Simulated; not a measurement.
**LiHfSe2: distorted cells**

These are results of DFT PBEsol, scalar-relativistic, plane waves, PAW, not measurements.

Plane waves to 420 eV, a k mesh through Γ of 15×15×6 on the computed 4-atom cell and Gaussian smearing (0.10 eV); no spin polarisation.

Reference cell:

```yaml
crystal:
  lattice:
    - [3.70598, 0.00000, 0.00000]
    - [-1.85299, 3.20947, 0.00000]
    - [0.00000, 0.00000, 6.59956]
  atoms:
    - { symbol: Li, position: [0.00000, 0.00000, 0.50000] }
    - { symbol: Hf, position: [0.00000, 0.00000, 0.00000] }
    - { symbol: Se, position: [0.33333, 0.66667, 0.24830] }
    - { symbol: Se, position: [0.66667, 0.33333, 0.75170] }
```

Each variant moves atoms of this cell by the vectors given, if any (Å), and then applies a symmetric strain (tensor components, Cartesian axes). The reference cell isn't relaxed at this level. Energies are per atom at zero smearing, counted from the lowest variant. Pressure is positive in compression.

1. strain (xx yy zz yz xz xy, %) 1.83 1.83 -7.17 0.00 0.00 0.00; moves: Se3 (0.000, 0.000, -0.354); Se4 (0.000, 0.000, 0.354)
2. strain (xx yy zz yz xz xy, %) 5.46 5.46 -0.54 0.00 0.00 0.00; moves: Se3 (0.000, 0.000, 0.212); Se4 (0.000, 0.000, -0.212)
3. strain (xx yy zz yz xz xy, %) 0.20 0.20 6.20 0.00 0.00 0.00; moves: Se3 (0.000, 0.000, -0.042); Se4 (0.000, 0.000, 0.042)
4. strain (xx yy zz yz xz xy, %) 5.50 5.50 2.50 0.00 0.00 0.00; moves: Se3 (0.000, 0.000, 0.141); Se4 (0.000, 0.000, -0.141)

| variant | ΔE (meV/atom) | P (GPa) | largest force (eV/Å) | space group |
| --- | --- | --- | --- | --- |
| 1 | 478.0 | 20.11 | 4.91 | P-3m1 |
| 2 | 194.8 | -11.80 | 2.07 | P-3m1 |
| 3 | 0.0 | -5.18 | 0.34 | P-3m1 |
| 4 | 178.4 | -12.13 | 1.82 | P-3m1 |

Spin–orbit coupling is left out, which can shift energies with elements as heavy as these. Spin polarisation was left out, and a magnetic state may lie lower.

Time and hardware: 4 timed runs behind this (PBEsol single point; inputs of 4 atoms) took 12 to 17 s of wall time each, on one thread (processor not recorded). The program was a development build.
